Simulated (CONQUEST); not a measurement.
**CdS (Hawleyite) under changes of volume**

One of the cells (24.808 Å³/atom); the others are scaled copies at fixed shape and fractional positions:

```
Cd S
1.0
     4.12455    0.00000    0.00000
     0.00000    4.12455    0.00000
     0.00000    0.00000    5.83300
Cd S
2 2
Direct
  0.00000 0.00000 0.00000
  0.50000 0.50000 0.50000
  0.00000 0.50000 0.25000
  0.50000 0.00000 0.75000
```

```yaml
Program: CONQUEST 1.3
Functional: PBEsol
Potentials_or_basis: PseudoDojo NC PBEsol, DZP, grid of 40 × 40 × 60 points
k_mesh: 7 × 7 × 5
Occupations: fermi-dirac, width 0.05 eV
Spin: no spin polarisation
```

| volume (Å³/atom) | energy over the lowest point (meV/atom) | pressure (GPa) | gap on the mesh (eV) |
| --- | --- | --- | --- |
| 23.319 | 25.29 | 5.0 | 1.36 |
| 23.815 | 12.35 | 3.4 | 1.30 |
| 24.312 | 4.00 | 2.0 | 1.24 |
| 24.808 | 0.04 | 0.6 | 1.19 |
| 25.304 | 0.00 | -0.6 | 1.14 |
| 25.800 | ? | ? | ? |
| 26.296 | 10.50 | -2.7 | 1.04 |

**Question.** What does the run at 25.800 Å³/atom give?

**Answer.** Energy over the lowest point 3.71 meV/atom; pressure -1.7 GPa; gap on the mesh 1.08 eV.

Worked out: A Birch-Murnaghan fit of order 3 (a polynomial in V^(-2/3)) to the other rows has its minimum at 25.06 Å³/atom with B0 = V·E''(V) = 62 GPa and B' = 3.3. It gives 3.58 meV/atom at 25.800 Å³/atom, against the run's 3.71, and -dE/dV = -1.7 GPa, against -1.7. A straight line through the other rows of the gap, of slope -2.65 eV per unit of ln V, gives 1.09 eV, against the run's 1.08.

Energies are extrapolated to zero smearing.

Caveats: an odd mesh through Γ misses points on the zone boundary, where band edges often lie; the basis of atomic orbitals isn't converged, which shifts pressures, moduli and gaps; the run breaks the cell's symmetry a little (some runs). Spin-orbit coupling on Cd is left out.

Time and hardware: 7 timed runs behind this (PBEsol equation of state) needed 43 to 58 s of wall time each (median 49 s), on one thread of AMD EPYC 7R43 (Zen 3). Launch command: `OMP_NUM_THREADS=1 Conquest`. The hosts were shared, so the times are rough.
